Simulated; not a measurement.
NbRu: pressure against volume

NbRu, P4/mmm, a = 3.025 Å, c = 3.382 Å. The structure is a COD entry; whether it is the stable form wasn't checked. The program: PBEsol, PAW, 420 eV, Γ-centred 14×14×12 mesh on 2 atoms, Gaussian smearing 0.10 eV; no spin polarisation. Shape and atoms are relaxed at each volume; pressure is positive in compression.

```tsv
V (Å³/atom)	P (GPa)
14.551	18.00
15.015	8.30
15.479	-0.01
15.944	-7.10
16.408	?
```

Q: Take V0 = 15.479 Å³/atom, count pressures from its P0 = -0.01 GPa, fit the third-order Birch–Murnaghan form to the other rows, and predict the missing pressure.

A: With the Eulerian strain f = ½[(V0/V)^(2/3) − 1] and y = (P − P0)/[3f(1 + 2f)^(5/2)], the form is the line y = B0 + 1.5 B0 (B0′ − 4) f. Rows (f, y): 0.02104, 257.4; 0.01025, 256.9; -0.00977, 254.1. Means f = 0.007173, y = 256.13; Σ(Δf)² = 0.0004888, ΣΔfΔy = 0.05437; the slope is their ratio. y = 255.3 + 111.2 f GPa, so B0 = 255.3 GPa and B0′ = 4 + 2 × (111.2)/(3 × 255.3) = 4.29. At V = 16.408, f = -0.01906, y = 253.18 and P = -13.15 GPa. The run gave -13.15 GPa, the same to the digits shown. The form still works here, 33 % of the fitted range beyond its end.

Wall-clock times with 2 atoms in the input, where recorded: PBEsol fixed-volume relaxation (7 runs), 18 to 24 s each on one thread of Arm Neoverse V1; PBEsol cell relaxation, 37 s on one thread of Arm Neoverse V2. The times give a sense of scale, and aren't a controlled comparison. The hosts were shared, so the times are rough. The program was a development build.
